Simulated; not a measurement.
DyN, 2 atoms in the cell. The structure is cubic, space group Fm-3m (No. 225). Conventional cell: a = 4.905 Å, b = 4.905 Å, c = 4.905 Å, α = 90.00°, β = 90.00°, γ = 90.00°. Around Dy (site symmetry m-3m) lie 6 N at 2.45 Å. Around N (site symmetry m-3m) lie 6 Dy at 2.45 Å. 

| Quantity | Value |
| --- | --- |
| Program | unnamed code |
| Task | single point |
| Functional | PBE |
| Potentials or basis | built-in PAW |
| Cutoff | 420 eV (not typed: the program's choice for these potentials) |
| k mesh | 8 × 8 × 8 |
| Occupations | fermi-dirac, width 0.05 eV |
| Spin | collinear spin, ferromagnetic start |
| Starting moments | [3.8, 0.0] μB |
| Fixed moment | 3.8 μB |

Potentials or basis: built-in PAW.

Launch:

```bash
$ dft run input.yaml --threads 2 --pin off --max-ram 5632MiB --backend cpu --events-out ev --progress --plain --runs-dir out
```

Hardware: 2 threads of Arm Neoverse N1, with other jobs on the host.

Task: How long does it take, and how much memory?

Result: Run time: 3.3 s on 2 threads of Arm Neoverse N1, with other jobs on the host, peak memory 0.29 GiB. Counts: scf iterations 15, plane waves 561, k points 29, bands 19.
